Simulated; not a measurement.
# LaAg: from the listed structure to its properties

An exercise on one series of results from a longer session: the logs are not shown, and one member is left open.

Method: DFT PBE, scalar-relativistic, plane waves, PAW.

### Starting point

Symmetry: Pm-3m, No. 221, cubic system. Conventional cell: a = 3.760 Å, b = 3.760 Å, c = 3.760 Å, α = 90.00°, β = 90.00°, γ = 90.00°. La (site symmetry m-3m) has 8 Ag at 3.26 Å as nearest neighbours. Ag (site symmetry m-3m) is surrounded by 8 La at 3.26 Å.

Structure file:

```cif
data_structure
_symmetry_space_group_name_H-M 'P 1'
_symmetry_Int_Tables_number 1
_cell_length_a 3.7600
_cell_length_b 3.7600
_cell_length_c 3.7600
_cell_angle_alpha 90.000
_cell_angle_beta 90.000
_cell_angle_gamma 90.000
_cell_volume 53.16
loop_
_atom_site_label
_atom_site_type_symbol
_atom_site_fract_x
_atom_site_fract_y
_atom_site_fract_z
_atom_site_occupancy
La1 La 0.50000 0.50000 0.50000 1
Ag1 Ag 0.00000 0.00000 0.00000 1
```

Source of the structure: the Crystallography Open Database.

Set-up of the first run:

(A quick probe on a coarse mesh, which set the mesh and smearing, is not shown.)

File input.yaml:

```yaml
crystal:
  lattice:
    - [3.76, 0.0, 0.0]
    - [0.0, 3.76, 0.0]
    - [0.0, 0.0, 3.76]
  atoms:
    - { symbol: La, position: [0.5, 0.5, 0.5] }
    - { symbol: Ag, position: [0.0, 0.0, 0.0] }
basis:
  ecutwfc: 420
kpoints:
  mp_grid: { grid: [12, 12, 12] }
hamiltonian:
  xc: pbe
scf:
  occupations: { method: gaussian, width: 0.1 }
output:
  forces: true
  stress: true
  eigenvalues: true
  write_density: true
  write_potential: true
  elf: true
  volumetric_format: npy
relax:
  adjacent_minimum: "off"
  f_tol: 0.005
  max_steps: 80
  cell: { stress_tol: 0.05 }
```

Started as:

```sh
dft run input.yaml --threads 1 --pin off --max-ram 2560MiB --backend cpu --events-out ev --progress --plain --runs-dir out
```

Steps of the session up to this table: The relaxation; Electronic structure at the relaxed geometry; The cell as listed, for comparison; Volume × 0.97; Volume × 1.03; The cell scaled to 0.94 of its volume; The cell scaled to 1.06 of its volume; Volume × 0.91; Volume × 1.10; Volume × 0.88.

One of the session's tables, all rows but one given; the rest of the session is left out.

It belongs to the step «Equation of state». 

```
volume (Å³/atom)  energy above the lowest point (meV/atom)  pressure (GPa)
          24.733                                      80.2            8.55
          25.576                                      42.5            5.87
          26.419                                      17.8            3.59
          27.262                                         ?               ?
          28.105                                       0.0           -0.01
          28.948                                       3.9           -1.42
          29.791                                      14.6           -2.62
          30.916                                      37.9           -3.95
```

Estimate the missing values for volume (Å³/atom) = 27.262.

Worked estimate for «energy above the lowest point (meV/atom)». A straight line through the neighbours (26.419, 17.8) and (28.105, 0.0) gives 17.8 + (0.0 − 17.8) × (27.262 − 26.419) / (28.105 − 26.419) = 8.9; a parabola fitted to 4 rows on both sides gives 4.1.

**Answer.** energy above the lowest point (meV/atom): 4.2; pressure (GPa): 1.65. In «energy above the lowest point (meV/atom)» the line misses by +4.7 and the parabola by -0.1.

Wall-clock times with 2 atoms in the input, where recorded: PBE single point (10 runs), 2.8 to 41 s each; PBE cell relaxation, 60 s. They ran on one thread of Arm Neoverse N1. Each time covers all that its run computed. The hosts were shared, so the times are rough. The program was a development build.
